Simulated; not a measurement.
**How far is PAW off for BaGaGeH?**

```yaml
crystal:
  lattice:
    - [4.37580, 0.00000, 0.00000]
    - [-2.18790, 3.78955, 0.00000]
    - [0.00000, 0.00000, 5.26870]
  atoms:
    - { symbol: Ba, position: [0.33333, 0.66667, 0.00000] }
    - { symbol: Ga, position: [0.00000, 0.00000, 0.55060] }
    - { symbol: Ge, position: [0.66667, 0.33333, 0.44630] }
    - { symbol: H, position: [0.00000, 0.00000, 0.88300] }
```

Atoms are numbered in the order listed.

The cell comes from COD entry 4124024, which wasn't checked; take it as a given geometry.

No spin–orbit coupling, which matters for the heavy atoms here.

Methods: DFT, PBEsol, PAW with the program's default frozen-core files, scalar-relativistic; DFT, PBEsol, all-electron LAPW, scalar-relativistic.

For PAW: a Γ-centred 8×8×6 k mesh, Fermi–Dirac smearing of 0.02 eV, cutoff 420 eV, no spin polarisation; the PAW files were made with PBE, and the program remakes their frozen cores for this functional. LAPW targets a basis error of 1 meV/atom. The runs share mesh, smearing and spin set-up. Plane-wave (PAW) pressures include the program's estimate of the Pulay term.

Stress and pressure are positive in compression.

Levels count from the top of the valence band.

PAW results:

```tsv
quantity	PAW
pressure (GPa)	-2.73
force on Ge3, z (eV/Å)	0.021
force on H4, z (eV/Å)	-0.021
band gap (eV)	0.054
highest filled level at Γ (eV)	-0.432
lowest empty level at Γ (eV)	0.448
highest filled level at M (eV)	-0.537
lowest empty level at M (eV)	0.563
highest filled level at A (eV)	-0.001
lowest empty level at A (eV)	0.054
```

(1) What does full-potential LAPW give for the same quantities?

## Answers

(1) 
```tsv
quantity	LAPW
pressure (GPa)	-2.72
force on Ge3, z (eV/Å)	0.020
force on H4, z (eV/Å)	-0.023
band gap (eV)	0.054
highest filled level at Γ (eV)	-0.431
lowest empty level at Γ (eV)	0.451
highest filled level at M (eV)	-0.537
lowest empty level at M (eV)	0.564
highest filled level at A (eV)	0.000
lowest empty level at A (eV)	0.054
```

Run times: of two timed runs behind this (inputs of 4 atoms), the shorter needed 55 s of wall time and the longer 2.9 min, on one thread of Arm Neoverse V2. Launch command: `dft run input.yaml --threads 1 --pin off --max-ram 4096MiB --backend cpu --events-out ev --progress --plain --runs-dir out`. The hosts were shared with other jobs. The program was a development build.
